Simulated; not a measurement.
# W2N3: an elastic constant from a strain scan

These are results of an electronic-structure code, DFT PBEsol, scalar-relativistic, plane waves, PAW, not measurements. Cutoff 420 eV, Γ-centred 10×10×8 k-points, Gaussian smearing of 0.15 eV. Spin–orbit coupling is left out, which can shift energies with elements as heavy as these. No spin polarisation. Energies are free energies at this smearing, counted from the undisturbed cell; pressure is positive in compression.

The starting cell (relaxed at this level; it needn't be the usual structure):

```
W N
1.0
     2.48905   -4.28291    0.00089
     2.48905    4.28291    0.00089
    -1.67438    0.00000    5.04488
W N
4 6
Direct
  0.00586 0.66916 0.00834
  0.32314 0.32314 0.98401
  0.66916 0.00586 0.00834
  0.50836 0.50836 0.52310
  0.90827 0.90827 0.74949
  0.25234 0.58838 0.74715
  0.58838 0.25234 0.74715
  0.41959 0.73617 0.25074
  0.09607 0.09607 0.25293
  0.73617 0.41959 0.25074
```

The cell is strained by ε times the Voigt pattern (0, 0, 0, 1, 0, 0) (xx, yy, zz, yz, xz, xy; engineering shear) with fractional coordinates fixed. The cell holds 10 atoms in V0 = 107.57 Å³. The stress column is τ = (1/V0) dE/dε, got from the stress tensor σ (compression positive) at each point as −det(1 + εP) σ : P(1 + εP)⁻¹, with P the pattern as a tensor.

```csv
ε,ΔE (meV/atom),τ (GPa)
-0.0525,23.711,-13.465
-0.0450,17.421,-11.537
-0.0375,12.093,-9.611
-0.0300,7.739,-7.687
-0.0150,1.929,-3.842
0.0000,0.000,0.000
0.0150,1.929,3.842
0.0300,7.739,7.687
0.0375,12.093,9.611
0.0450,17.421,11.537
0.0525,23.711,13.465
0.0600,?,?
```

Which combination of elastic constants does this scan measure, and how large is it?

For small ε, τ = τ0 + Kε with K = pᵀCp, which for this pattern is C44 in the Cartesian frame shown. The parabola through τ at ε = -0.0150, 0 and 0.0150 has slope K = 256 GPa at zero. The energies per cell, E = NΔE, of the same two points give K = 2[E(ε₊)/ε₊ − E(ε₋)/ε₋]/[(ε₊ − ε₋)V0] = 255 GPa, in agreement. These are clamped-ion values.

Predict the withheld row at ε = 0.0600 from the harmonic law, and compare.

ΔE = V0(τ0 ε + Kε²/2)/N = 30.956 meV/atom and τ = 15.37 GPa. The calculation gives 30.979 meV/atom and 15.40 GPa, a miss of 0.1 % of the harmonic energy, so the harmonic law still holds here.

Forces appear on the atoms along this scan, and letting them relax would lower the energy and soften the response. In a metal these slopes depend on the k mesh and the smearing.

Cost: 7 runs of about 24 core-minutes in all, on Intel Xeon Platinum 8259CL (Skylake/Cascade Lake) (shared hosts).